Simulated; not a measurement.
Runs of the program on Ti2AlC. The structure is hexagonal, space group P6_3/mmc (No. 194). Conventional cell: a = 3.057 Å, b = 3.057 Å, c = 13.686 Å, α = 90.00°, β = 90.00°, γ = 120.00°. Ti (site symmetry 3m) has 3 C at 2.11 Å as nearest neighbours. Al (site symmetry -6m2) is surrounded by 6 Ti at 2.88 Å and 6 Al at 3.06 Å. C (site symmetry -3m) is surrounded by 6 Ti at 2.11 Å. The cell comes from a database or a generator and needn't be the stable form of this composition.

```tsv
task	level	cell	k mesh	cutoff (eV)	points for each segment of the path	gap on the mesh (eV)	pressure (GPa)	largest force (eV/Å)
band structure	HSE06	as given	8 × 8 × 2	420	4	none	-	0.39
relaxation of cell and atoms	PBEsol	relaxed	10 × 10 × 2	420	-	none	0.0	-
band structure	PBEsol	as given	10 × 10 × 2	420	10	none	-3.3	0.35
band structure	r2SCAN	as given	10 × 10 × 2	500	10	none	(b)	(a)
```

Alike in all rows: potentials or basis built-in PAW; no spin polarisation; smearing fermi-dirac 0.05 eV.

Question: Estimate the missing entries.

Answer: (a) 0.13; (b) -0.3.

Caveats: the PAW data sets come from PBE, with cores solved anew for the run's functional, which leaves a small shift of forces and pressure; the plane-wave basis is chosen anew once the cell has moved, so the energies of steps on either side of that aren't comparable (some runs).

A k mesh can miss the band edges.

A gap of «none» marks a metal or a gap under the smearing width.

Not every run made on this cell is shown here.

Wall-clock times with 8 atoms in the input: PBEsol band structure, 9.7 s on 4 threads; PBEsol cell relaxation, 20 s on 4 threads; r2SCAN band structure, 26 s on 4 threads; HSE06 band structure, 3.7 min on one NVIDIA H100 GPU, with 2 threads. They ran on 2 to 4 threads of various AMD EPYC and Intel Xeon processors, plus one NVIDIA H100 GPU for one of the runs. Each time covers all that its run computed. The hosts were shared with other jobs. The program was a development build.
